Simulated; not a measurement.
LiTaO3:

```xyz
10
Lattice="2.5770 1.4878 4.5943 -2.5770 1.4878 4.5943 0.0000 -2.9757 4.5943" Properties=species:S:1:pos:R:3 pbc="T T T"
Ta    0.0000    0.0000    6.8791
Ta    0.0000    0.0000   13.7706
O    -1.6422    0.2208    5.9294
O     1.0123    1.3118    5.9294
O     0.6299   -1.5326    5.9294
O     1.5647   -0.1760    8.2266
O    -0.6299    1.4430    8.2266
O    -0.9348   -1.2670    8.2266
Li    0.0000    0.0000    3.0212
Li    0.0000    0.0000    9.9127
```

Base run:

| Item | Value |
| --- | --- |
| Program | unnamed code |
| Functional | PBE |
| Potentials or basis | built-in PAW |
| Cutoff | 420 eV (not typed: the program's choice for these potentials) |
| k mesh | 5 × 5 × 5 |
| Occupations | fermi-dirac, width 0.05 eV |
| Spin | no spin polarisation |
| Hubbard terms | Ta d U = 5 eV |

Its results: band gap on the k mesh 4.54 eV, indirect (least direct gap 4.56 eV); pressure 7.6 GPa; largest force 0.514 eV/Å.

Problem. The run is repeated on the same cell with these changes: hubbard terms from Ta d U = 5 eV to Ta d U = 6 eV. What comes out?

Solution. Band gap on the k mesh 4.70 eV, indirect (least direct gap 4.72 eV); pressure 8.2 GPa; largest force 0.601 eV/Å.

Caveats: odd divisions of the mesh miss points on the zone boundary, where band edges often lie, so the gap on the mesh can be too wide; spin-orbit coupling is left out, which moves the levels of the heavy elements.

A k mesh can miss the band edges.

Of two timed runs behind this (inputs of 10 atoms), the shorter needed 9.4 s of wall time and the longer 9.6 s, on 4 threads of Arm Neoverse V2. Launch command: `dft run input.yaml --threads 4 --pin off --max-ram 11264MiB --backend cpu --events-out ev --progress --plain --runs-dir out`. The hosts were shared with other jobs. The program was a development build.
